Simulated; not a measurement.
## Compressing Mn₄N: a fit and a missing row

Mn₄N, Pm-3m, a = 4.527 Å. The structure is a COD entry; whether it is the stable form wasn't checked. The program: r2SCAN, PAW, 500 eV, Γ-centred 8×8×8 mesh on 5 atoms, Gaussian smearing 0.10 eV; collinear spin, largest moment 3.7 μB. Symmetry fixes shape and atoms, so the cell is only scaled; pressure is positive in compression.

```tsv
V (Å³/atom)	P (GPa)
17.441	?
17.997	1.03
18.554	0.04
19.111	-0.76
19.667	-1.39
```

Q: Take V0 = 18.554 Å³/atom, count pressures from its P0 = 0.04 GPa, fit the third-order Birch–Murnaghan form to the other rows, and predict the missing pressure.

A: With the Eulerian strain f = ½[(V0/V)^(2/3) − 1] and y = (P − P0)/[3f(1 + 2f)^(5/2)], the form is the line y = B0 + 1.5 B0 (B0′ − 4) f. Rows (f, y): 0.01026, 30.6; -0.00976, 28.7; -0.01905, 27.6. Means f = -0.006183, y = 28.967; Σ(Δf)² = 0.0004487, ΣΔfΔy = 0.04540; the slope is their ratio. y = 29.59 + 101.2 f GPa, so B0 = 29.6 GPa and B0′ = 4 + 2 × (101.2)/(3 × 29.59) = 6.28. At V = 17.441, f = 0.02105, y = 31.72 and P = 2.26 GPa. The run gave 2.20 GPa, so the fit is 0.06 GPa too high, 1.7 % of the span of the series, against an rms of 0.003 GPa on the fitted rows. The row lies outside the fitted range. The records show no cause, and too few rows are left to test a further term.

The state reached may not be the lowest one.

Wall-clock times with 5 atoms in the input, where recorded: r2SCAN single point (4 runs), 27 to 29 s each; r2SCAN cell relaxation, 69 s. They ran on one thread (processor not recorded). The times give a sense of scale, and aren't a controlled comparison. The program was a development build.
